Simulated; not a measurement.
A crystal relaxed with r2SCAN in a plane-wave code has space group P6_3/mmc (No. 194) and a = 3.787 Å, c = 6.617 Å.

| atom | site | x | y | z |
| --- | --- | --- | --- | --- |
| Xx | 2c | 0.3333 | 0.6667 | 0.2500 |
| O | 2a | 0.0000 | 0.0000 | 0.5000 |

With r2SCAN the valence top lies at Γ and the conduction bottom at M, 2.90 eV higher; the smallest vertical gap, at M, is 2.92 eV. HSE06 gives an indirect gap of 3.81 eV, from Γ to M; the least direct gap is 3.84 eV at M. PBE gives an indirect gap of 2.53 eV, from Γ to M; the least direct gap is 2.56 eV at M. Meshes: r2SCAN 12×12×4, HSE06 6×6×4, PBE 12×12×4. r2SCAN's ε∞ is 4.1 along x and y, 4.3 along z.

Problem. Which element is Xx?
A. Sr
B. Mg
C. Ba
D. Be

Solution. C. Xx is Ba: BaO (P6_3/mmc) from a database structure. Around Ba lie 6 O at 2.74 Å; around O lie 6 Ba at 2.74 Å.

The values are computed, spin-unpolarised, and not measurements.

Spin-orbit coupling is left out.

The meshes of the hybrids are coarse, so their gaps aren't converged to the digits shown.

Timing: 8 timed runs behind this (inputs of 4 atoms) took 3.1 s to 1.7 min of wall time each (median 19 s), on 2 threads of Arm Neoverse V2. Of these: PBE band structure, 4.1 s; HSE06 single point, 1.7 min. The times give a sense of scale, and aren't a controlled comparison. The hosts were shared, and the program was a development build.
